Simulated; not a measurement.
# Sn2Pt (Fm-3m): reference runs

How does Sn2Pt come out in PBE? The cell is run as given and disturbed.

Program: an electronic-structure code. These are calculated values, not measurements. Logs are shortened: lines on timing, memory, paths and dates and some standing lists are left out, and cuts for length are marked.

## 1. The structure

The structure is cubic, space group Fm-3m (No. 225). Conventional cell: a = 6.425 Å, b = 6.425 Å, c = 6.425 Å, α = 90.00°, β = 90.00°, γ = 90.00°. Pt (site symmetry m-3m) is surrounded by 8 Sn at 2.78 Å. Sn (site symmetry -43m) is surrounded by 4 Pt at 2.78 Å.

## 2. Single point, PBE

Input file input.yaml:

```yaml
crystal:
  lattice:
    - [0.0, 3.2125, 3.2125]
    - [3.2125, 0.0, 3.2125]
    - [3.2125, 3.2125, 0.0]
  atoms:
    - { symbol: Pt, position: [0.0, 0.0, 0.0] }
    - { symbol: Sn, position: [0.75, 0.75, 0.75] }
    - { symbol: Sn, position: [0.25, 0.25, 0.25] }
kpoints:
  mp_grid: { grid: [7, 7, 7] }
scf:
  occupations: { method: fermi_dirac, width: 0.05 }
hamiltonian:
  xc: pbe
  pseudopotentials: { kind: all_electron, lapw: { basis_error: 0.001 } }
output:
  forces: true
  stress: true
  eigenvalues: true
  populations: true
```

Potentials or basis: all-electron LAPW, scalar-relativistic.

Launch:

```sh
$ dft run input.yaml --threads 2 --pin off --max-ram 6144MiB --backend cpu --events-out ev --progress --plain --runs-dir out
```

What it wrote:

```text
Warning: RAYON_NUM_THREADS=2 ignored (pool sized by the plan → 2); use --threads N
Pt: projections on atomic orbitals take those of the free atom 1s2 2s2 2p6 3s2 3p6 3d10 4s2 4p6 4d10 4f14 5s2 5p6 5d9 6s1, of charge +0.00 (hamiltonian.pseudopotentials.projection_atoms)
Sn: projections on atomic orbitals take those of the free atom 1s2 2s2 2p6 3s2 3p6 3d10 4s2 4p6 4d10 5s2 5p2, of charge +0.00 (hamiltonian.pseudopotentials.projection_atoms)
LAPW: plane waves up to 8.333 Å⁻¹, error target 1.0e-3 eV per atom; small_component_spin mean_spin; Sn in spheres of 1.383 Å, 22 of its electrons in bands, Dirac shells []; Pt in spheres of 1.399 Å, 42 of its electrons in bands, Dirac shells [] (how accurate: hamiltonian.pseudopotentials.lapw.basis_error, Limitations)
Engine: dft, aarch64-unknown-linux-gnu
Pseudopotentials: kind: all_electron
Pseudopotential: Pt, LAPW, valence charge 42, lapw/all_electron/scalar/gaussian/Pt, Koelling and Harmon's equation, gaussian nucleus
Pseudopotential: Sn, LAPW, valence charge 22, lapw/all_electron/scalar/gaussian/Sn, Koelling and Harmon's equation, gaussian nucleus
Functional definition: PBE
  parameter kappa = 0.804
  parameter beta = 0.06672455060314922
  exchange = pbe_x(kappa = kappa, mu = beta*pi^2/3)
  correlation = pbe_c(beta = beta)
Crystal: 3 atoms, lattice volume = 66.307 Å³
Basis set: ecut = 264.58536232579826 eV, 645 PW (Γ), exchange–correlation at level 2
Bands: 52, of which v1, the nominal top of the filled ones, is band 43 counted from 1 (42 counted from 0)
Symmetry: 48 space group operations
Space group: Fm-3m (ITA 225), of the structure as read, at distance tolerance 4.0e-5 Å
k-points: 20 of 343
Non-local potential: Pt, projectors of the file, none
Non-local potential: Sn, projectors of the file, none
Initial density: superposition of atomic densities (chi_scale 0.1, normalization cell, long waves kept (reshape's long-wave potential 0.00 eV rms))
Initial wavefunctions: plane waves of lowest kinetic energy (no species holds an atomic orbital)
Functional: x = pbe(κ = 0.804, μ = 0.2195149727645171), c = pbe(β = 0.06672455060314922)
iter 1 solved again at ethr=2.91e-4 eV; its pass at ethr=1.00e-1 eV (dr2=2.50e-1 eV) is discarded
SCF iter   1: F=—  HF=-837137.758026 eV  |F-HF|=—  |Δ(HF+E_count)|=         —  Δρ=2.24e-2  dr2=2.51e-1  ethr=2.91e-4  ⟨swp⟩=2.5  Hψ=6766  notcnv=0
preconditioner: auto → LDOS  [metal: Δε(μ)=0.076 eV  Ē_g=19.379 eV  σ=0.050 eV  W_gap=0.36  n_scr=26 (ndim 8)  ℏωp=28.1 eV  f_vac=0.075  D(μ)=1.65/eV (n_scr^D=14)  β→1.0]
iter 2 solved again at ethr=1.88e-5 eV; its pass at ethr=2.91e-4 eV (dr2=1.62e-2 eV) is discarded
SCF iter   2: F=—  HF=-837137.596641 eV  |F-HF|=—  |Δ(HF+E_count)|=   1.61e-1  Δρ=4.56e-3  dr2=1.62e-2  ethr=1.88e-5  ⟨swp⟩=2.0  Hψ=5263  notcnv=0
SCF iter   3: F=—  HF=-837137.453264 eV  |F-HF|=—  |Δ(HF+E_count)|=   1.43e-1  Δρ=3.05e-3  dr2=4.61e-3  ethr=1.88e-5  ⟨swp⟩=3.0  Hψ=3322  notcnv=0
SCF iter   4: F=—  HF=-837137.435884 eV  |F-HF|=—  |Δ(HF+E_count)|=         —  Δρ=1.18e-3  dr2=7.83e-4  ethr=5.36e-6  ⟨swp⟩=2.0  Hψ=2962  notcnv=0
the basis was enlarged: its passes take 292.4 KiB over the memory plan, 2 of 2 planned eigensolver slots
SCF iter   5: F=—  HF=-837137.435533 eV  |F-HF|=—  |Δ(HF+E_count)|=   3.51e-4  Δρ=2.79e-4  dr2=4.80e-5  ethr=9.10e-7  ⟨swp⟩=2.2  Hψ=2967  notcnv=0
SCF iter   6: F=—  HF=-837137.435572 eV  |F-HF|=—  |Δ(HF+E_count)|=   3.93e-5  Δρ=3.72e-5  dr2=1.19e-6  ethr=5.58e-8  ⟨swp⟩=3.0  Hψ=3064  notcnv=0
SCF iter   7: F=—  HF=-837137.435567 eV  |F-HF|=—  |Δ(HF+E_count)|=   5.25e-6  Δρ=1.78e-5  dr2=2.22e-7  ethr=1.38e-9  ⟨swp⟩=3.0  Hψ=3069  notcnv=0
SCF iter   8: F=-837137.435567 eV  HF=-837137.435567 eV  |F-HF|=4.42e-9  |Δ(HF+E_count)|=   3.01e-7  Δρ=2.76e-6  dr2=5.60e-9  ethr=2.58e-10  ⟨swp⟩=3.0  Hψ=3138  notcnv=0
SCF 1 converged in 8 iterations: F = -837137.435567 eV  dr2 = 5.60e-9
SCF converged after 8 iterations
Free energy (F): -837137.435567 eV
Harris-Foulkes:  -837137.435567 eV  (|F-HF|=4.42e-9)
Internal energy: -837137.426700 eV  (E = F + TS)
E sigma→0 (E₀):  -837137.431134 eV
Entropy (-TS):   -0.008867 eV (-2.956 meV/atom)
Fermi energy:    18.387945 eV
--- Per-component energies (eV) ---
  E_band       = -4990.264076
  E_kinetic    = 922463.868124
  E_xc         = -18692.696532
  E_electrostatic = -1740908.598292  (all electrons and nuclei)
  E_smearing   = -0.008867  (= −TS)
  E_closure    = 0.000000  (closes the sum)
  E_atoms      = -837122.438523  (free atoms, spherical and without spin; not in F)
  Σ components = -837137.435567   (vs F -837137.435567, Δ=0.00e0)
  Basis errors (estimates in eV, not in F): energy 3.5e-4 per atom: plane waves 3.1e-4 (1.7e-4 summed), levels above the bands 6.8e-79, relativity 5.4e-8, radial functions 4.1e-5, core shells 7.6e-8; eigenvalues (radial functions only) 1.5e-6; not estimated: angular momenta, meshes, grids; target (lapw.basis_error) 1.0e-3; muffin-tin radii Sn 1.383 Å, Pt 1.399 Å
--- Forces (eV/Å), atoms counted from 1 ---
  atom   1  Pt    -0.00000000     0.00000000     0.00000000
  atom   2  Sn     0.00000000     0.00000000    -0.00000000
  atom   3  Sn     0.00000000    -0.00000000    -0.00000000
  max |Σ_I F_I| component: 2.08e-17 eV/Å
--- Stress (GPa, compression-positive) ---
        6.501540       0.000000       0.000000
        0.000000       6.501540       0.000000
        0.000000       0.000000       6.501540
  P = ⅓ Tr σ = 6.5015 GPa (65.015 kbar)
--- Band table (eV; the first three rows and the last of 20) ---
  k-point 0: bands = ["-285.4415", "-285.4415", "-285.4415", "-285.4094", "-285.4094", "-111.4330", "-111.4326", "-80.6474", "-67.2234", "-67.2234", "-67.2234", "-67.2205", "-67.2205", "-67.2205", "-49.1920", "-49.1688", "-49.1688", "-49.1688", "-49.1506", "-49.1506", "-49.1506", "-34.8895", "-34.8895", "-34.8895", "-3.6536", "-3.6536", "-3.5510", "-3.5510", "-3.5510", "-3.4077", "-3.4077", "-3.4077", "-3.2905", "-3.2905", "6.4803", "12.9844", "12.9844", "12.9844", "14.6577", "14.6577", "15.4394", "20.7333", "20.7333", "20.7333", "21.0484", "21.0484", "21.0484", "22.3133", "22.3133", "22.3133", "22.7211", "26.1088"]
  k-point 1: bands = ["-285.4415", "-285.4415", "-285.4415", "-285.4094", "-285.4094", "-111.4330", "-111.4326", "-80.6474", "-67.2233", "-67.2233", "-67.2233", "-67.2206", "-67.2206", "-67.2206", "-49.1920", "-49.1688", "-49.1688", "-49.1688", "-49.1506", "-49.1506", "-49.1506", "-34.8896", "-34.8895", "-34.8895", "-3.6359", "-3.6359", "-3.5482", "-3.5436", "-3.5436", "-3.4142", "-3.4142", "-3.4123", "-3.3091", "-3.3091", "6.7221", "12.3325", "13.0877", "13.0877", "14.6064", "14.6064", "16.0734", "18.4236", "19.7205", "19.7205", "21.1834", "21.4096", "21.4096", "22.3422", "22.9313", "22.9313", "25.1398", "27.2295"]
  k-point 2: bands = ["-285.4415", "-285.4415", "-285.4415", "-285.4094", "-285.4094", "-111.4329", "-111.4327", "-80.6474", "-67.2229", "-67.2229", "-67.2229", "-67.2210", "-67.2210", "-67.2210", "-49.1920", "-49.1688", "-49.1688", "-49.1688", "-49.1506", "-49.1506", "-49.1506", "-34.8899", "-34.8895", "-34.8895", "-3.5863", "-3.5863", "-3.5347", "-3.5229", "-3.5229", "-3.4330", "-3.4330", "-3.4300", "-3.3606", "-3.3606", "7.4206", "11.2264", "13.3111", "13.3111", "14.5627", "14.5627", "15.5340", "17.9515", "18.5723", "18.5723", "20.3329", "21.2506", "21.2506", "23.2322", "24.4068", "24.4068", "28.7424", "29.3456"]
  k-point 19: bands = ["-285.4415", "-285.4415", "-285.4415", "-285.4094", "-285.4094", "-111.4328", "-111.4328", "-80.6474", "-67.2238", "-67.2236", "-67.2224", "-67.2216", "-67.2203", "-67.2201", "-49.1920", "-49.1688", "-49.1688", "-49.1688", "-49.1506", "-49.1506", "-49.1506", "-34.8900", "-34.8899", "-34.8896", "-3.5721", "-3.5619", "-3.5381", "-3.5114", "-3.4773", "-3.4707", "-3.4487", "-3.4287", "-3.3916", "-3.3726", "9.9754", "10.0691", "12.2000", "13.0554", "14.2387", "14.4317", "14.7237", "15.0144", "16.1688", "19.6564", "21.2367", "22.5788", "23.9401", "24.2727", "26.0279", "27.9380", "28.5963", "29.2581"]
--- Löwdin populations: 3 sites ---
  site symbol       q [e]
     0     Pt     77.7597
     1     Sn     50.0238
     2     Sn     50.0238
  spilling = 0.001083 (of n_electrons = 178.000000)
```

Run time: 11 s. Hardware: 2 threads of Arm Neoverse V1, shared host; peak memory 0.42 GiB.

Results:

```yaml
Free_energy: -837137.4356 eV
Pressure: 6.5 GPa
Band_gap_on_the_k_mesh: none (metal or under the smearing width)
```

Spin-orbit coupling is left out, which matters for the levels of Pt.

## 3. Single point, PBE (atoms moved at random, drawn with an rms of 0.05 Å)

input.yaml: that of step 2 with these lines changed.

```diff
@@ -6,5 +6,5 @@
   atoms:
-    - { symbol: Pt, position: [0.0, 0.0, 0.0] }
-    - { symbol: Sn, position: [0.75, 0.75, 0.75] }
-    - { symbol: Sn, position: [0.25, 0.25, 0.25] }
+    - { symbol: Pt, position: [0.00399, -0.002206, -0.00792] }
+    - { symbol: Sn, position: [0.747532, 0.744838, 0.75776] }
+    - { symbol: Sn, position: [0.24811, 0.240527, 0.260657] }
 kpoints:
```

Potentials or basis: all-electron LAPW, scalar-relativistic.

Launch:

```sh
$ dft run input.yaml --threads 2 --pin off --max-ram 6144MiB --backend cpu --events-out ev --progress --plain --runs-dir out
```

What it wrote:

```text
Warning: RAYON_NUM_THREADS=2 ignored (pool sized by the plan → 2); use --threads N
Pt: projections on atomic orbitals take those of the free atom 1s2 2s2 2p6 3s2 3p6 3d10 4s2 4p6 4d10 4f14 5s2 5p6 5d9 6s1, of charge +0.00 (hamiltonian.pseudopotentials.projection_atoms)
Sn: projections on atomic orbitals take those of the free atom 1s2 2s2 2p6 3s2 3p6 3d10 4s2 4p6 4d10 5s2 5p2, of charge +0.00 (hamiltonian.pseudopotentials.projection_atoms)
LAPW: plane waves up to 8.588 Å⁻¹, error target 1.0e-3 eV per atom; small_component_spin mean_spin; Sn in spheres of 1.349 Å, 22 of its electrons in bands, Dirac shells []; Pt in spheres of 1.364 Å, 42 of its electrons in bands, Dirac shells [] (how accurate: hamiltonian.pseudopotentials.lapw.basis_error, Limitations)
[... 2 set-up lines as earlier in the session ...]
[... 60 lines left out ...]
  k-point 1: bands = ["-285.4432", "-285.4424", "-285.4416", "-285.4105", "-285.4105", "-111.4336", "-111.4333", "-80.6491", "-67.2293", "-67.2275", "-67.2264", "-67.2200", "-67.2183", "-67.2147", "-49.1930", "-49.1710", "-49.1697", "-49.1688", "-49.1520", "-49.1516", "-49.1515", "-34.8968", "-34.8924", "-34.8866", "-3.6371", "-3.6370", "-3.5498", "-3.5447", "-3.5443", "-3.4155", "-3.4149", "-3.4139", "-3.3099", "-3.3099", "6.7216", "12.3154", "13.0852", "13.0965", "14.5984", "14.5989", "16.0773", "18.4050", "19.6999", "19.7339", "21.1857", "21.4088", "21.4277", "22.3730", "22.9118", "22.9442", "25.1375", "27.2286"]
  k-point 2: bands = ["-285.4432", "-285.4424", "-285.4416", "-285.4105", "-285.4105", "-111.4336", "-111.4333", "-80.6491", "-67.2293", "-67.2273", "-67.2263", "-67.2201", "-67.2184", "-67.2148", "-49.1930", "-49.1710", "-49.1697", "-49.1688", "-49.1520", "-49.1516", "-49.1515", "-34.8971", "-34.8924", "-34.8866", "-3.5876", "-3.5875", "-3.5367", "-3.5241", "-3.5237", "-3.4343", "-3.4337", "-3.4315", "-3.3614", "-3.3613", "7.4229", "11.2141", "13.3169", "13.3192", "14.5509", "14.5557", "15.5114", "17.9573", "18.5406", "18.5901", "20.3447", "21.2337", "21.2789", "23.2469", "24.3945", "24.4151", "28.7358", "29.3443"]
  k-point 171: bands = ["-285.4432", "-285.4424", "-285.4416", "-285.4105", "-285.4105", "-111.4335", "-111.4334", "-80.6491", "-67.2294", "-67.2271", "-67.2262", "-67.2203", "-67.2185", "-67.2148", "-49.1930", "-49.1710", "-49.1697", "-49.1688", "-49.1520", "-49.1516", "-49.1515", "-34.8969", "-34.8928", "-34.8867", "-3.5348", "-3.5120", "-3.5091", "-3.4981", "-3.4918", "-3.4642", "-3.4630", "-3.4564", "-3.4387", "-3.4178", "8.9180", "9.8782", "13.2760", "13.5914", "13.9619", "14.5706", "14.7289", "16.3305", "17.3402", "19.0995", "20.4012", "21.5699", "22.3310", "24.6262", "25.7669", "26.0567", "28.4664", "29.8274"]
--- Löwdin populations: 3 sites ---
  site symbol       q [e]
     0     Pt     77.7598
     1     Sn     50.0237
     2     Sn     50.0236
  spilling = 0.001083 (of n_electrons = 178.000000)
```

Wall time 2.8 min (2 threads of Arm Neoverse V1, shared host); peak memory 1.2 GiB.

What came out:

| Quantity | Value |
| --- | --- |
| Free energy | -837137.4186 eV |
| Pressure | 6.7 GPa |
| Largest force | 0.513 eV/Å |
| Band gap on the k mesh | none (metal or under the smearing width) |

Forces on the atoms (eV/Å):
```
Pt   0.316  0.282 -0.290
Sn  -0.161 -0.067  0.068
Sn  -0.154 -0.214  0.222
```

Spin-orbit coupling is left out, which matters for the levels of Pt.
